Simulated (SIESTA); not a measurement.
The system is ZnCdSeS.

```
Cd Se Zn S
1.0
     4.10752    0.00000    0.00000
    -2.05376    3.55722    0.00000
     0.00000    0.00000    6.82765
Cd Se Zn S
1 1 1 1
Direct
  0.00000 0.00000 0.51697
  0.33333 0.66667 0.35357
  0.33333 0.66667 0.98950
  0.00000 0.00000 0.89196
```

The cell comes from a database or a generator and needn't be the stable form of this composition.

Base run:

- Program: SIESTA 5.4.2
- Functional: LDA
- Potentials or basis: PseudoDojo 0.4 standard (LDA files)
- Basis: DZP (energy shift 0.003 Ry; two zetas on semicore shells)
- Grid cutoff: 800 Ry
- Energy shift: 0.003 Ry
- k mesh: 8 × 8 × 4
- Occupations: fermi-dirac, width 0.05 eV
- Spin: no spin polarisation

Its results: band gap on the k mesh 0.53 eV, direct; pressure -5.0 GPa; largest force 0.174 eV/Å.

**Question.** The run is repeated on the same cell with these changes: functional from LDA to PBEsol; potentials or basis from PseudoDojo 0.4 standard (LDA files) to PseudoDojo 0.4 standard (PBEsol files). What comes out?

**Answer.** Band gap on the k mesh 0.66 eV, direct; pressure -3.0 GPa; largest force 0.134 eV/Å.

Caveats: short orbitals over semicore shells can move pressures by several GPa; the valence orbitals were made in a potential fitted to the semicore shell under them, which widens gaps by tenths of an eV or more; the basis of atomic orbitals isn't converged, which shifts pressures, moduli and gaps.

Wall times with 4 atoms in the input: LDA band structure, 80 s; PBEsol band structure, 84 s. They ran on one thread of Arm Neoverse V1. Launch command: `siesta ZnCdSeS.fdf > ZnCdSeS.out 2>&1`. Each time covers all that its run computed. The hosts were shared with other jobs.
